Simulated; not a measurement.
Crystal: CsFe2As2.

```
CELL_PARAMETERS angstrom
-1.83584 1.83584 8.00644
1.83584 -1.83584 8.00644
1.83584 1.83584 -8.00644
ATOMIC_POSITIONS crystal
Cs 0.00000 0.00000 0.00000
As 0.34437 0.34437 0.00000
As 0.65563 0.65563 0.00000
Fe 0.25000 0.75000 0.50000
Fe 0.75000 0.25000 0.50000
```

The cell is a database's computed one.

Base run:

- Program: an electronic-structure code
- Functional: PBEsol
- Potentials or basis: built-in PAW
- Cutoff: 420 eV
- Density cutoff: 1680 eV
- k mesh: 7 × 7 × 7
- Occupations: fermi-dirac, width 0.05 eV
- Spin: collinear spin, ferromagnetic start
- Starting moments: [0.0, 0.0, 0.0, 3.0, 3.0] μB

Its results: band gap on the k mesh none (metal or under the smearing width); pressure -4.3 GPa; net moment 2.02 μB per cell; site moments Cs -0.01; As -0.08; Fe +1.15 μB; largest force 0.919 eV/Å.

Problem. The run is repeated on the same cell with these changes: functional from PBEsol to LDA. What comes out?

Solution. Band gap on the k mesh none (metal or under the smearing width); pressure -7.3 GPa; net moment 1.80 μB per cell; site moments Cs -0.01; As -0.07; Fe +1.02 μB; largest force 1.390 eV/Å.

LDA binds more tightly than PBEsol, so the same cell stands under less pressure.

Caveats: only a ferromagnetic start was run, and an antiferromagnetic order may lie lower in energy; the PAW data sets come from PBE, with cores solved anew for the run's functional, which leaves a small shift of forces and pressure; forces of over 1 eV/Å show positions far from the minimum, so gaps and moduli don't describe the material at rest (some runs).

Not every run made on this cell is shown here.

Wall-clock times with 5 atoms in the input: PBEsol band structure, 45 s; LDA band structure, 54 s. They ran on 2 threads of Arm Neoverse V2. Launch command: `dft run input.yaml --threads 2 --pin off --max-ram 5632MiB --backend cpu --events-out ev --progress --plain --runs-dir out`. Each time covers all that its run computed. The hosts were shared with other jobs. The program was a development build.
